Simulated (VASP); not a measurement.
Input of a VASP 6.6.1 run:

File INCAR:

```
ALGO = Fast ; EDIFF = 1E-7
ENCUT = 520 ; GGA = RP
ISIF = 2 ; ISMEAR = -1
LASPH = T ; LCHARG = F
LREAL = F ; LWAVE = F
NBANDS = 18 ; NELM = 100
PREC = Accurate ; SIGMA = 0.05
```

KPOINTS

```
k-points
0
Gamma
  10 10 10
```

File POSCAR:

```
BaO2
1.0
   -1.9008000000      1.9008000000      3.3893000000
    1.9008000000     -1.9008000000      3.3893000000
    1.9008000000      1.9008000000     -3.3893000000
Ba O
1 2
Direct
    0.0000000000      0.0000000000      0.0000000000
    0.6093000000      0.6093000000      0.0000000000
    0.3907000000      0.3907000000      0.0000000000
```

KPOINTS_OPT

```
path GXYSGZS1NPY1Z,XP
20
line-mode
reciprocal
 0.0000000000  0.0000000000  0.0000000000  G
 0.0000000000  0.0000000000  0.5000000000  X

 0.0000000000  0.0000000000  0.5000000000  X
-0.1572616499  0.1572616499  0.5000000000  Y

-0.1572616499  0.1572616499  0.5000000000  Y
-0.3286308249  0.3286308249  0.3286308249  S

-0.3286308249  0.3286308249  0.3286308249  S
 0.0000000000  0.0000000000  0.0000000000  G

 0.0000000000  0.0000000000  0.0000000000  G
 0.5000000000  0.5000000000 -0.5000000000  Z

 0.5000000000  0.5000000000 -0.5000000000  Z
 0.3286308249  0.6713691751 -0.3286308249  S1

 0.3286308249  0.6713691751 -0.3286308249  S1
 0.0000000000  0.5000000000  0.0000000000  N

 0.0000000000  0.5000000000  0.0000000000  N
 0.2500000000  0.2500000000  0.2500000000  P

 0.2500000000  0.2500000000  0.2500000000  P
 0.5000000000  0.5000000000 -0.1572616499  Y1

 0.5000000000  0.5000000000 -0.1572616499  Y1
 0.5000000000  0.5000000000 -0.5000000000  Z

 0.0000000000  0.0000000000  0.5000000000  X
 0.2500000000  0.2500000000  0.2500000000  P
```

Potentials or basis: VASP PAW PBE potentials, release 64 (Ba_sv, O).

Launch:

```sh
$ cat potpaw_PBE.64/Ba_sv/POTCAR potpaw_PBE.64/O/POTCAR > POTCAR
$ mpirun -np 1 vasp_std > vasp.out
```

Question: Predict the pressure.

Answer: 8.6 GPa.

Question: Estimate the largest force.

Answer: 0.438 eV/Å.

Question: Predict the band gap on the k mesh.

Answer: 2.30 eV, direct.

Forces in eV/Å, atoms in the order of the input:
```
Ba   0.000  0.000  0.000
O    0.000  0.000  0.438
O    0.000  0.000 -0.438
```

Caveat: the PAW data sets were made with another functional, which shifts forces and pressure a little; spin-orbit coupling is left out, which moves the levels of the heavy elements. As with any semilocal functional, this RPBE gap is likely too small.

The RPBE band structure behind this (3 atoms in its input) took 1.8 min on one MPI rank of Intel Xeon 6975P-C (Granite Rapids). The host was shared, so the time is rough.
